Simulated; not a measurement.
Density of states of MgCO₃ (R-3c, a = 4.687 Å, b = 4.687 Å, c = 15.222 Å, α = 90.00°, β = 90.00°, γ = 120.00°), in states per eV and primitive cell, averaged over bins of 0.4 eV. Computed with DFT PBE, scalar-relativistic, plane waves, PAW.

Cutoff 420 eV; k points 6×6×6 on the computed 10-atom cell (Γ-centred); Gaussian smearing, width 0.02 eV; no spin polarisation.

The cell is relaxed at this level. The states (both spins) are summed by tetrahedra on a 9×9×9 mesh at the self-consistent density. Energies are bin centres; the table starts no lower than −8 eV and ends at 6 eV, or lower where the solved bands end.

The gap is 5.02 eV at this level, with the zero inside it.

```
E − E_F (eV) total O 2p C 2p Mg 3s O 2s
       -7.85   3.73  2.32  1.13   0.02  0.23
       -7.45   2.40  1.43  0.86   0.00  0.09
       -7.05   0.51  0.29  0.21   0.00  0.01
       -6.65   0.00  0.00  0.00   0.00  0.00
       -6.25   0.00  0.00  0.00   0.00  0.00
       -5.85   0.00  0.00  0.00   0.00  0.00
       -5.45   4.09  3.67  0.05   0.20  0.12
       -5.05   4.34  4.00  0.05   0.14  0.08
       -4.65  10.34  9.98  0.06   0.05  0.06
       -4.25   7.43  7.22  0.04   0.02  0.03
       -3.85   6.49  6.32  0.03   0.03  0.02
       -3.45   7.55  7.40  0.03   0.01  0.03
       -3.05   3.71  3.62  0.03   0.02  0.00
       -2.65   6.05  5.94  0.04   0.01  0.00
       -2.25   0.00  0.00  0.00   0.00  0.00
       -1.85   0.00  0.00  0.00   0.00  0.00
       -1.45   0.00  0.00  0.00   0.00  0.00
       -1.05   0.00  0.00  0.00   0.00  0.00
       -0.65   0.00  0.00  0.00   0.00  0.00
       -0.25   0.00  0.00  0.00   0.00  0.00
        0.15   0.00  0.00  0.00   0.00  0.00
        0.55   0.00  0.00  0.00   0.00  0.00
        0.95   0.00  0.00  0.00   0.00  0.00
        1.35   0.00  0.00  0.00   0.00  0.00
        1.75   0.00  0.00  0.00   0.00  0.00
        2.15   0.00  0.00  0.00   0.00  0.00
        2.55   0.35  0.10  0.17   0.04  0.01
        2.95   3.08  1.11  1.62   0.17  0.03
        3.35   6.57  2.51  3.47   0.18  0.01
        3.75   0.10  0.00  0.00   0.05  0.03
        4.15   0.23  0.02  0.01   0.12  0.06
        4.55   0.36  0.03  0.01   0.19  0.09
        4.95   0.53  0.06  0.02   0.26  0.11
        5.35   0.72  0.08  0.03   0.35  0.14
        5.75   1.01  0.11  0.04   0.43  0.15
```

The columns after the total are the main Löwdin projections on the occupied valence shells of the potentials; 1 other is left out. The rest of the total lies in those, in shells that are empty in the free atom, which aren't projected, and between the atoms.

Cost: 1 run of about 1.6 core-minutes, on Arm Neoverse V2 (shared hosts).